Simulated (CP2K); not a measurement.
TaC in CP2K: the effect of dispersion

TaC:

```
CELL_PARAMETERS angstrom
3.14380 0.00000 0.00000
1.57190 2.72261 0.00000
1.57190 0.90754 2.56690
ATOMIC_POSITIONS crystal
Ta 0.00000 0.00000 0.00000
C 0.50000 0.50000 0.50000
```

Alike in all runs:

| Item | Value |
| --- | --- |
| Program | CP2K 2026.2 |
| Task | single point |
| Functional | PBE |
| Potentials or basis | POTENTIAL_UZH Ta GTH-PBE-q13, C GTH-PBE-q4; TZVP-MOLOPT-PBE-GTH basis |
| Density cutoff | 6123 eV |
| k mesh | 10 × 10 × 10 |
| Occupations | fermi-dirac, width 0.05 eV |
| Spin | no spin polarisation |

```csv
dispersion,pressure (GPa)
none,3.1
D3,-2.8
D3(BJ),-4.0
D4,-1.3
rVV10,?
D3(BJ)+ATM,-3.1
```

Task: What does the run with dispersion rVV10 give?

Result: Pressure 1.6 GPa.

Caveats: the basis of atomic orbitals isn't converged, which shifts pressures, moduli and gaps; pairwise dispersion overbinds metals, which lowers pressure and volume (some runs).

Cost: 6 timed runs behind this (inputs of 2 atoms) took 1.8 to 2.6 min of wall time each (median 1.8 min), on one thread of Arm Neoverse V1. Of these: PBE+D3(BJ) single point, 1.8 min; PBE+D4 single point, 1.8 min. Each time covers all that its run computed. The hosts were shared with other jobs.
